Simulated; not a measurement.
## GaP with Te replacing P — gradients around a point defect

Defect: Te replacing P, cell charge +1, 54 atoms; a supercell of GaP (zinc blende type, F-43m) built from an entry of the Crystallography Open Database (COD), with the ions relaxed around the defect (PBE).

Space group F-43m (No. 216); a = 16.3515 Å.

```csv
site,Wyckoff,site symmetry,x,y,z
Ga1,16e,.3m,0.4074,0.0926,0.4074
Ga3,24g,2.mm,0.7500,0.0838,0.7500
Ga5,48h,..m,0.7511,0.9170,0.5830
Ga14,4d,-43m,0.7500,0.7500,0.7500
Ga18,16e,.3m,0.0834,0.5834,0.9166
Te,4a,-43m,0.5000,0.0000,0.5000
P29,48h,..m,0.6682,0.9989,0.6682
P32,16e,.3m,0.8333,0.8333,0.6667
P36,16e,.3m,0.1666,0.6666,0.8334
P42,24f,2.mm,0.0000,0.6662,0.0000
```

One atom of each set is listed; the run and its k-mesh use a cell of 54 atoms with edges of 11.56, 11.56, 11.56 Å.

Computed with an electronic-structure code: DFT, PBE, plane waves and PAW, scalar-relativistic, 420 eV cutoff, Γ-centred 2×2×2 k-points, Fermi–Dirac smearing 0.01 eV, cell charge +1.

Conventions: |V_zz| ≥ |V_yy| ≥ |V_xx|, η = (V_xx − V_yy)/V_zz, C_Q = eQV_zz/h.

Moments used: Q(69Ga) = 171.0 mb. A dash for C_Q marks nuclei without such a moment.

**Question.** What gradients do the nuclei at and around the defect feel?

**Answer.** The run is not spin-polarised.

| site | atoms alike | distance (Å) | to the next image (Å) | V_zz (10²¹ V/m²) | η | C_Q (MHz) |
| --- | --- | --- | --- | --- | --- | --- |
| Te | 1 | 0.00 | 11.56 | 0.00 | – | – |
| Ga1 | 4 | 2.62 | 9.54 | 9.03 | 0.00 | 37.3 |
| P29 | 12 | 3.89 | 7.67 | 0.89 | 0.53 | – |
| Ga5 | 12 | 4.53 | 8.06 | -0.83 | 0.39 | -3.44 |
| P42 | 6 | 5.46 | 8.62 | -0.14 | 0.93 | – |
| Ga3 | 6 | 5.94 | 5.94 | -0.36 | 0.05 | -1.47 |
| P32 | 4 | 6.68 | 6.68 | -0.10 | 0.00 | – |
| Ga14 | 1 | 7.08 | 7.08 | 0.00 | – | 0 |

The nearest sites are listed, then the nearest (where missing) and the farthest of each element: 8 of 10 sites, with |V_zz| up to 0.073 on the others.

In the pure host every site is cubic and has no gradient, so all of these come from the defect and its images.

The impurity has 4 Ga at 2.62 Å.

The defect repeats with the cell of 54 atoms, so it feels its images. Ga3, P32 and Ga14 lie about as near to a second image as to the first, so V_zz and η there (zeros too) aren't those beside a lone defect. The relaxation keeps the site symmetry -43m of the start, so the impurity can't leave its site; a start off the site could end lower. A uniform background compensates the cell's charge. Without spin–orbit coupling the gradients at and beside Te can be off by some per cent, at some sites by more. Where η is near 1 the sign of V_zz means little.

A run of the calculation behind this (54 atoms in its input) took 2 min (wall time) on 4 threads of Arm Neoverse V1, with a peak memory of 5.2 GiB. Launch command: `dft run input.yaml --threads 4 --pin off --max-ram 8192MiB --backend cpu --events-out ev --progress --plain --runs-dir out`. The machine was shared with other jobs. The program was a development build.
